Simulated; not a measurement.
## What DFT gives for CsAg$_{3}$S$_{2}$

```xyz
12
Lattice="0.0000 4.3209 0.0000 8.0799 -2.1605 0.0000 3.5055 0.0000 -8.2583" Properties=species:S:1:pos:R:3 pbc="T T T"
Cs    5.5467    0.0000   -7.9049
Cs    6.0387    2.1605   -0.3535
S     4.2193    0.0000   -2.6154
S     7.3660    2.1605   -5.6429
Ag    2.7780    2.1605   -2.9127
Ag    8.8073    0.0000   -5.3456
Ag    5.0641    2.1605   -4.7502
Ag    6.5213    0.0000   -3.5081
Ag    3.0245    0.0000   -4.9781
Ag    8.5608    2.1605   -3.2802
S     3.0319    2.1605   -6.3242
S     8.5534    0.0000   -1.9341
```

Level: r2SCAN, no spin polarisation; 500 eV; 6×6×3 Γ-centred mesh; fermi-dirac occupations (width 0.0149 eV); the program, fixed geometry.

Task: How is the charge shared?

Result: Bader charges in e: Cs +0.80, Ag +0.31, S -0.86. In the mean Cs gives up most and S takes most.

Task: Is there a gap, and of what kind?

Result: The gap is 0.74 eV, indirect (the least direct gap found is 0.74 eV).

Task: Describe some of the short contacts.

Result: S–Ag at 2.47 Å: least valence density 0.46 e/Å³ and ELF 0.29 there. Ag–Ag at 2.89 Å: least valence density 0.19 e/Å³ and ELF 0.11 there. Cs–S at 3.52 Å: least valence density 0.08 e/Å³ and ELF 0.05 there, a closed-shell (ionic or weak) contact. These are pseudo-fields; inside the PAW spheres they differ from the all-electron ones.

Task: What is the formation energy?

Result: -0.51 eV an atom against the elements' usual phases (free molecules for gases, crystals otherwise, with no correction for O₂ or N₂), so it is bound against them; other compounds may still compete. Relaxing would lower it.

Task: Which orbitals make up the band edges?

Result: Within 0.7 eV of the edges, the states project mainly on S p (65 %) and Ag d (31 %) below the gap and on S p (33 %), Ag s (30 %) and S s (16 %) above it.

Origin: a database entry at a rescaled volume.

The run behind this (12 atoms in its input) took 5 min (wall time) on one thread (processor not recorded). The program was a development build.
